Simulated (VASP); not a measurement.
TaAlO4:

```
Ta Al O
1.0
     6.06750   -1.88800    0.00000
     6.06750    1.88800    0.00000
    -1.96500    0.00000    6.14234
Ta Al O
2 2 8
Direct
  0.10550 0.10550 0.23270
  0.89450 0.89450 0.76730
  0.19960 0.19960 0.81760
  0.80040 0.80040 0.18240
  0.14100 0.14100 0.52600
  0.85900 0.85900 0.47400
  0.26200 0.26200 0.14000
  0.73800 0.73800 0.86000
  0.05800 0.05800 0.86600
  0.94200 0.94200 0.13400
  0.64000 0.64000 0.20000
  0.36000 0.36000 0.80000
```

| Item | Value |
| --- | --- |
| Program | VASP 6.6.1 |
| Task | relaxation of cell and atoms |
| Functional | PBE |
| Potentials or basis | VASP PAW PBE potentials, release 64 (Ta_pv, Al, O) |
| Cutoff | 520 eV |
| k mesh | 8 × 8 × 4 |
| Occupations | gaussian, width 0.03 eV |
| Spin | no spin polarisation |

At the start: pressure 6.8 GPa; volume 11.73 Å³/atom.

Q: How do energy, volume and symmetry change on relaxing?

A: Over 18 steps the energy falls by 9.0 meV/atom and the volume is 12.09 Å³/atom (+3.1 %); space group C2/m (No. 12, to 0.05 Å).

The path:
```
step  energy change (eV)  largest force (eV/Å)  pressure (GPa)  volume (Å³)
   1              0.0000                0.5353            6.82       140.73
   2              0.2188                2.0101           -9.57       151.13
   3             -0.0869                0.6284            0.54       144.21
   4             -0.0641                1.1383           -1.61       146.71
   5             -0.1021                0.1692           -0.39       145.18
   6             -0.1040                0.1966            0.31       144.91
   7             -0.1048                0.0998            0.07       145.00
   8             -0.1064                0.0669            0.05       144.99
   9             -0.1066                0.0981            0.04       144.98
  10             -0.1067                0.1472            0.10       145.02
  11             -0.1070                0.0568            0.08       145.00
  12             -0.1072                0.0566           -0.08       145.10
  13             -0.1072                0.0255           -0.02       145.06
  14             -0.1073                0.0153           -0.01       145.06
  15             -0.1074                0.0154            0.01       145.05
  16             -0.1074                0.0360            0.02       145.07
  17             -0.1074                0.0126            0.02       145.06
  18             -0.1074                0.0078           -0.03       145.09
```

Final structure:
```xyz
12
Lattice="6.1329 -1.9062 0.0039 6.1329 1.9062 0.0039 -1.9823 0.0000 6.2042" Properties=species:S:1:pos:R:3 pbc="T T T"
Ta    0.8333    0.0000    1.4457
Ta    9.4503    0.0000    4.7663
Al    0.8353    0.0000    5.0901
Al    9.4483    0.0000    1.1218
O     0.6892    0.0000    3.2618
O     9.5944    0.0000    2.9501
O     2.9318    0.0000    0.8819
O     7.3518    0.0000    5.3301
O    -1.0094    0.0000    5.3601
O    11.2930    0.0000    0.8518
O     7.4670    0.0000    1.2667
O     2.8166    0.0000    4.9452
```

Run time: the PBE cell relaxation behind this (12 atoms in its input) took 21 min of wall time on 4 MPI ranks of Intel Xeon Platinum 8259CL (Skylake/Cascade Lake). The command was `mpirun -np 4 vasp_std > vasp.out`. The host was shared with other jobs, which can slow a run.
